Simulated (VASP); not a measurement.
The system is TiNCl.

```
Ti Cl N
1.0
     3.25800    0.00000    0.00000
     0.00000    3.93700    0.00000
     0.00000    0.00000    7.80300
Ti Cl N
2 2 2
Direct
  0.50000 0.00000 0.90000
  0.00000 0.50000 0.10000
  0.00000 0.00000 0.67000
  0.50000 0.50000 0.33000
  0.00000 0.00000 0.05000
  0.50000 0.50000 0.95000
```

```yaml
Program: VASP 6.6.1
Task: relaxation of cell and atoms
Functional: PBEsol
Potentials_or_basis: VASP PAW PBE potentials, release 64 (Ti_sv, Cl, N)
Cutoff: 600 eV
k_mesh: 8 × 6 × 4
Occupations: gaussian, width 0.02 eV
Spin: no spin polarisation
```

At the start: pressure -1.5 GPa; volume 16.68 Å³/atom.

Problem. How do energy, volume and symmetry change on relaxing?

Solution. Over 23 steps the energy falls by 4.7 meV/atom and the volume is 17.25 Å³/atom (+3.4 %); space group Pmmn (No. 59, to 0.05 Å).

The path:
| step | energy change (eV) | largest force (eV/Å) | pressure (GPa) | volume (Å³) |
| --- | --- | --- | --- | --- |
| 1 | 0.0000 | 0.6407 | -1.52 | 100.09 |
| 2 | -0.0015 | 0.5004 | 2.43 | 97.80 |
| 3 | -0.0197 | 0.0688 | 0.43 | 98.91 |
| 4 | -0.0210 | 0.0772 | -0.07 | 99.39 |
| 5 | -0.0210 | 0.0744 | -0.06 | 99.38 |
| 6 | -0.0215 | 0.0513 | 0.05 | 99.42 |
| 7 | -0.0215 | 0.0330 | 0.13 | 99.46 |
| 8 | -0.0216 | 0.0389 | 0.09 | 99.44 |
| 9 | -0.0220 | 0.0367 | 0.08 | 99.56 |
| 10 | -0.0231 | 0.0305 | 0.03 | 99.91 |
| 11 | -0.0247 | 0.0509 | -0.07 | 100.61 |
| 12 | -0.0253 | 0.1178 | -0.21 | 102.01 |
| 13 | -0.0256 | 0.1114 | -0.12 | 102.09 |
| 14 | -0.0262 | 0.0921 | 0.15 | 102.32 |
| 15 | -0.0262 | 0.0879 | 0.20 | 102.37 |
| 16 | -0.0265 | 0.0799 | 0.15 | 102.50 |
| 17 | -0.0272 | 0.0560 | -0.01 | 102.88 |
| 18 | -0.0273 | 0.0436 | -0.30 | 103.64 |
| 19 | -0.0275 | 0.0366 | -0.17 | 103.29 |
| 20 | -0.0278 | 0.0336 | -0.02 | 103.29 |
| 21 | -0.0279 | 0.0307 | 0.13 | 103.30 |
| 22 | -0.0281 | 0.0083 | 0.03 | 103.45 |
| 23 | -0.0280 | 0.0085 | -0.01 | 103.51 |

Final structure:
```
Ti Cl N
1.0
     3.23566    0.00000    0.00000
     0.00000    3.92488    0.00000
     0.00000    0.00000    8.15075
Ti Cl N
2 2 2
Direct
  0.50000 0.00000 0.90649
  0.00000 0.50000 0.09351
  0.00000 0.00000 0.68310
  0.50000 0.50000 0.31690
  0.00000 0.00000 0.04730
  0.50000 0.50000 0.95270
```

Caveat: the PAW data sets were made with another functional, which shifts forces and pressure a little; this functional lacks dispersion, which binds the layers, so the pressure and a relaxed spacing across them are unreliable.

Cost: the PBEsol cell relaxation behind this (6 atoms in its input) took 12 min (wall time) on 2 MPI ranks of Intel Xeon 6975P-C (Granite Rapids). Command: `mpirun -np 2 vasp_std > vasp.out`. The host was shared with other jobs.
